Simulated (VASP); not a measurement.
## BW under changes of volume

One of the cells (10.136 Å³/atom); the others are scaled copies at fixed shape and fractional positions:

```
W B
1.0
     1.57102   -4.20568    0.00000
     1.57102    4.20568    0.00000
     0.00000    0.00000    3.06816
W B
2 2
Direct
  0.14501 0.85499 0.25000
  0.85499 0.14501 0.75000
  0.43910 0.56090 0.25000
  0.56090 0.43910 0.75000
```

The cell comes from a database or a generator and needn't be the stable form of this composition.

* Program: VASP 6.6.1
* Functional: LDA
* Potentials or basis: VASP PAW LDA potentials, release 64 (W_sv, B)
* Cutoff: 520 eV
* k mesh: 8 × 8 × 8
* Occupations: fermi-dirac, width 0.05 eV
* Spin: no spin polarisation

| volume (Å³/atom) | energy over the lowest point (meV/atom) | pressure (GPa) | largest force (eV/Å) |
| --- | --- | --- | --- |
| 9.731 | 20.52 | 16.6 | 0.119 |
| 9.933 | 5.00 | 7.8 | 0.053 |
| 10.136 | 0.00 | 0.0 | 0.018 |
| 10.339 | ? | ? | ? |
| 10.541 | 17.53 | -13.6 | 0.123 |

What does the run at 10.339 Å³/atom give?

Energy over the lowest point 4.49 meV/atom; pressure -7.2 GPa; largest force 0.068 eV/Å.

Worked out: A Birch-Murnaghan fit of order 2 (a polynomial in V^(-2/3)) to the other rows has its minimum at 10.14 Å³/atom with B0 = V·E''(V) = 375 GPa at fixed shape and positions, which overstates the stiffness. It gives 4.48 meV/atom at 10.339 Å³/atom, against the run's 4.49, and -dE/dV = -7.1 GPa, against -7.2.

Energies are extrapolated to zero smearing.

Cost: 5 timed runs behind this (LDA equation of state; inputs of 4 atoms) needed 58 to 81 s of wall time each (median 65 s), on 2 MPI ranks of Intel Xeon Platinum 8259CL (Skylake/Cascade Lake). Launch command: `mpirun -np 2 vasp_std > vasp.out`. The hosts were shared with other jobs.
